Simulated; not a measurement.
# LaIr3B2 (LaB2Ir3-type): other levels of theory at one geometry

One table from this session's results is given with a row withheld; the runs are named, their logs left out.

Program: an electronic-structure code. Level of theory: DFT at several levels, plane waves, PAW. These are calculated values, not measurements.

2 further runs of the same task are left out: 2 that didn't finish.

## The system as given

Symmetry: P6/mmm, No. 191, hexagonal system. Conventional cell: a = 5.539 Å, b = 5.539 Å, c = 3.180 Å, α = 90.00°, β = 90.00°, γ = 120.00°. Around La (site symmetry 6/mmm) lie 2 La at 3.18 Å and 12 Ir at 3.19 Å and 6 B at 3.20 Å. B (site symmetry -6m2) is surrounded by 6 Ir at 2.26 Å and 3 La at 3.20 Å. Around Ir (site symmetry mmm) lie 4 B at 2.26 Å.

Structure file:

```
CELL_PARAMETERS angstrom
5.53901 0.00000 0.00000
-2.76950 4.79692 0.00000
0.00000 0.00000 3.18017
ATOMIC_POSITIONS crystal
La 0.00000 0.00000 0.00000
B 0.33333 0.66667 0.00000
B 0.66667 0.33333 0.00000
Ir 0.50000 0.00000 0.50000
Ir 0.50000 0.50000 0.50000
Ir 0.00000 0.50000 0.50000
```

An earlier run at PBE left this cell at 14.083 Å³/atom and -0.02 GPa (6×6×10 mesh), a metal on this mesh.

Levels to run: PBE+SOC; r²SCAN; PBEsol; LDA. Hardware: 4 threads of Arm Neoverse V1, shared host.

The first run:

Contents of input.yaml:

```yaml
crystal:
  lattice:
    - [5.5390099864, 0.0, 0.0]
    - [-2.7695049932, 4.79692336, 0.0]
    - [0.0, 0.0, 3.1801748662]
  atoms:
    - { symbol: La, position: [0.0, 0.0, 0.0] }
    - { symbol: B, position: [0.3333333333, 0.6666666667, 0.0] }
    - { symbol: B, position: [0.6666666667, 0.3333333333, 0.0] }
    - { symbol: Ir, position: [0.5, 0.0, 0.5] }
    - { symbol: Ir, position: [0.5, 0.5, 0.5] }
    - { symbol: Ir, position: [0.0, 0.5, 0.5] }
basis:
  ecutwfc: 420
  ecutrho_ratio: 4
kpoints:
  mp_grid: { grid: [6, 6, 10] }
hamiltonian:
  xc: pbe
scf:
  occupations: { method: gaussian, width: 0.05 }
output:
  forces: true
  stress: true
  eigenvalues: true
  populations: true
  hubbard: { sites: [{ species: La, l: f }] }
  dos: { projected: true, de: 0.02 }
  write_density: true
  write_potential: true
  elf: true
  volumetric_format: npy
magnetization:
  noncollinear: true
  spin_orbit: true
```

Started as:

```
$ dft run input.yaml --threads 4 --pin off --max-ram 8192MiB --backend cpu --events-out ev --progress --plain --runs-dir out
```

Steps of the session up to this table: PBE+SOC; r²SCAN; PBEsol; LDA.

One of the session's tables, all rows but one given; the rest of the session is left out.

| level | pressure (GPa) |
| --- | --- |
| PBE | 0.0 |
| LDA | -11.2 |
| PBEsol | -7.1 |
| PBE+SOC | 0.0 |
| r²SCAN | ? |

Estimate the missing values for r²SCAN.

**Answer.** pressure (GPa): -2.9. In the column «pressure (GPa)» it lies between PBEsol (-7.1) and PBE (0.0).

The pressure runs from -11.2 GPa (LDA) to 0.0 GPa (PBE+SOC); a negative pressure means that level wants a smaller cell, a positive one a larger cell. Total energies of different levels have different zeros and can't be compared.

Wall times with 6 atoms in the input: PBEsol single point, 3.2 s; LDA single point, 3.2 s; r2SCAN single point, 7.5 s; PBE single point, 26 s; PBE single point with spin-orbit coupling, 30 s. They ran on 4 threads of Arm Neoverse V1. The times give a sense of scale, and aren't a controlled comparison. The machines were shared with other jobs. The program was a development build.
